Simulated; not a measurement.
## SrTl: what changed settings do

All trials start from this input:

```yaml
crystal:
  lattice:
    - [4.032, 0.0, 0.0]
    - [0.0, 4.032, 0.0]
    - [0.0, 0.0, 4.032]
  atoms:
    - { symbol: Sr, position: [0.0, 0.0, 0.0] }
    - { symbol: Tl, position: [0.5, 0.5, 0.5] }
basis:
  ecutwfc: 420
kpoints:
  mp_grid: { grid: [4, 4, 4] }
hamiltonian:
  xc: pbe
scf:
  occupations: { method: gaussian, width: 0.1 }
output:
  forces: true
  stress: true
  eigenvalues: true
```

Command:

```bash
dft run input.yaml --threads 1 --pin off --max-ram 1331MiB --backend cpu --events-out ev --progress --plain --runs-dir out
```

The run converges in 6 SCF iterations on 10 irreducible k-points: pressure 1.44 GPa, no gap.

The inputs are trials, many of them unsound on purpose. Their numbers show the effect of the settings and aren't properties of the material. Each trial's input is given as a difference from the reference's; energies are extrapolated to zero smearing where there is one, and pressure is positive in compression.

Trial 1:

```diff
 basis:
+  ecutrho_ratio: 2
 hamiltonian:
-  xc: pbe
+  xc: revpbe
 scf:
+  max_iter: 80
+  convergence: { dr2_threshold: "1e-11 eV" }
```

The run converges in 9 SCF iterations on 10 irreducible k-points: pressure 2.55 GPa, no gap. It warns that the density cutoff lies under the recommended one.

Trial 2:

```diff
 basis:
-  ecutwfc: 420
+  ecutrho_ratio: 6
 hamiltonian:
+  dispersion: none
+  pseudopotentials: { kind: paw, source: dft }
 scf:
-  occupations: { method: gaussian, width: 0.1 }
+  occupations: { method: methfessel_paxton, width: 0.093 }
+  max_iter: 60
```

The run converges in 8 SCF iterations on 10 irreducible k-points: at 460 eV, the cutoff that these potentials take when none is typed, pressure 1.19 GPa, no gap, on another set of potentials (valence electrons Sr 10, Tl 21; in the reference Sr 10, Tl 13).

Wall time of the runs with 2 atoms in the input: revPBE single point, 4.2 s; PBE single point (2 runs), 3.1 to 5.5 s each. They ran on one thread (processor not recorded). Each time covers all that its run computed. The program was a development build.
